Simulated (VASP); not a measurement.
# BaO: G0W0 on PBE, by tags set and frequency points

BaO, Fm-3m (no. 225), 2 atoms in the cell. PBE, GW; PAW potentials Ba_sv_GW, O_GW (PBE set).

| Tags set | Frequency points | Quasiparticle gap on the mesh (eV) | Gap of the starting point on the mesh (eV) | Quasiparticle gap at the zone centre (eV) | Starting gap at the zone centre (eV) | Correction of the gap between the band edges on the mesh (eV) |
|---|---|---|---|---|---|---|
| NOMEGA = 48, OMEGAMAX left out | 48 | 3.09 | 1.97 | 5.37 | 4.20 | 1.12 |
| NOMEGA = 48, OMEGAMAX = 30 | 48 | 3.13 | 1.97 | 5.42 | 4.20 | 1.17 |
| NOMEGA = 96, OMEGAMAX left out | 96 | 3.07 | 1.97 | 5.35 | 4.20 | 1.10 |
| NOMEGA = 96, OMEGAMAX = 30 | 96 | 3.07 | 1.97 | 5.35 | 4.20 | 1.11 |
| NOMEGA = 96, OMEGAMAX = 20 | 96 | 3.06 | 1.97 | 5.35 | 4.20 | 1.09 |
| NOMEGA = 96, OMEGAMAX = 60 | 96 | 3.13 | 1.97 | 5.42 | 4.20 | 1.17 |
| NOMEGA = 200, OMEGAMAX left out | 200 | 3.06 | 1.97 | 5.34 | 4.20 | 1.10 |
| NOMEGA = 200, OMEGAMAX = 30 | 200 | 3.06 | 1.97 | 5.33 | 4.20 | 1.09 |

Limits: the gaps are those between levels on the 4 × 4 × 4 mesh, and the dielectric constant is that of this mesh, not the crystal's own.

## Input of the first row

INCAR.step1:
```
PREC = Accurate ; ENCUT = 500
ISMEAR = 0 ; SIGMA = 0.05
LASPH = True ; LREAL = False
GGA = PE ; ALGO = Normal
EDIFF = 1E-8 ; NELM = 150
LWAVE = True ; LCHARG = False
KPAR = 4
```

INCAR.step2, as INCAR.step1 but for:
```
- ALGO = Normal
- NELM = 150
+ ALGO = Exact
+ NELM = 1
+ ISTART = 1
+ NBANDS = 196
+ LOPTICS = True
```

INCAR.step3:
```
PREC = Accurate ; ENCUT = 500
ISMEAR = 0 ; SIGMA = 0.05
LASPH = True ; LREAL = False
GGA = PE ; ALGO = EVGW0
NBANDS = 196 ; NBANDSGW = 12
ENCUTGW = 160 ; NOMEGA = 48
PRECFOCK = Fast ; ISTART = 1
LWAVE = False ; LCHARG = False
NELMGW = 1 ; KPAR = 4
```

KPOINTS:
```
k-points
0
Gamma
  4 4 4
```

POSCAR:
```
BaO
1.0
    0.0000000000      2.7500000000      2.7500000000
    2.7500000000      0.0000000000      2.7500000000
    2.7500000000      2.7500000000      0.0000000000
Ba O
1 1
Direct
    0.0000000000      0.0000000000      0.0000000000
    0.5000000000      0.5000000000      0.5000000000
```

Commands (each step's output is kept before the next begins):
```
cat potpaw_PBE.64/Ba_sv_GW/POTCAR potpaw_PBE.64/O_GW/POTCAR > POTCAR
cp INCAR.step1 INCAR
mpirun -np 4 vasp_std > vasp.out
cp INCAR.step2 INCAR
mpirun -np 4 vasp_std > vasp.out
cp INCAR.step3 INCAR
mpirun -np 4 vasp_std > vasp.out
```

Changes of the last row against the first:
```
(step 3)
- NOMEGA = 48
+ NOMEGA = 200
+ OMEGAMAX = 30
```

VASP 6.6.1 took 155 s on 4 cores (Intel Xeon Platinum 8259CL @ 2.50GHz (Skylake/Cascade Lake)), a shared host.
